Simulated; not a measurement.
Space group Pm-3m (No. 221). a = 4.195 Å, b = 4.195 Å, c = 4.195 Å, α = 90.00°, β = 90.00°, γ = 90.00°
| atom | site | symmetry | x | y | z |
| --- | --- | --- | --- | --- | --- |
| Rb | 1b | m-3m | 0.5000 | 0.5000 | 0.5000 |
| Au | 1a | m-3m | 0.0000 | 0.0000 | 0.0000 |

Equation of state of this RbAu structure (not necessarily the ground state), with shape and atoms relaxed at each volume where symmetry leaves them free. Computed with an electronic-structure code, DFT PBE, scalar-relativistic, plane waves, PAW.

Plane waves to 420 eV, a k mesh through Γ of 10×10×10 on the computed 2-atom cell and Gaussian smearing (0.01 eV); no spin polarisation.

| V (Å³/atom) | E − E(largest V) (meV/atom) | P (GPa) | gap on mesh (eV) |
| --- | --- | --- | --- |
| 32.488 | 14.12 | 2.11 | 0.07 |
| 33.595 | 1.94 | 1.43 | 0.16 |
| 34.703 | -5.97 | 0.87 | 0.25 |
| 35.810 | -10.30 | 0.40 | 0.33 |
| 36.918 | -11.63 | 0.00 | 0.41 |
| 38.026 | -10.44 | -0.33 | 0.48 |
| 39.133 | -7.14 | -0.62 | 0.54 |
| 40.610 | 0.00 | -0.92 | 0.63 |

Q: Fit a third-order Birch–Murnaghan equation to E(V).

A: V0 = 36.92 Å³/atom, B0 = 12 GPa, B0' = 4.8.

Spin-orbit coupling is left out, which matters for the bands of heavy elements.

Wall-clock times with 2 atoms in the input, where recorded: PBE single point (7 runs), 3.8 to 5.5 s each on one thread (processor not recorded); PBE cell relaxation, 6.2 s on 4 threads of Arm Neoverse V1. This isn't a like-for-like benchmark. Some hosts were shared, so the times are rough. The program was a development build.
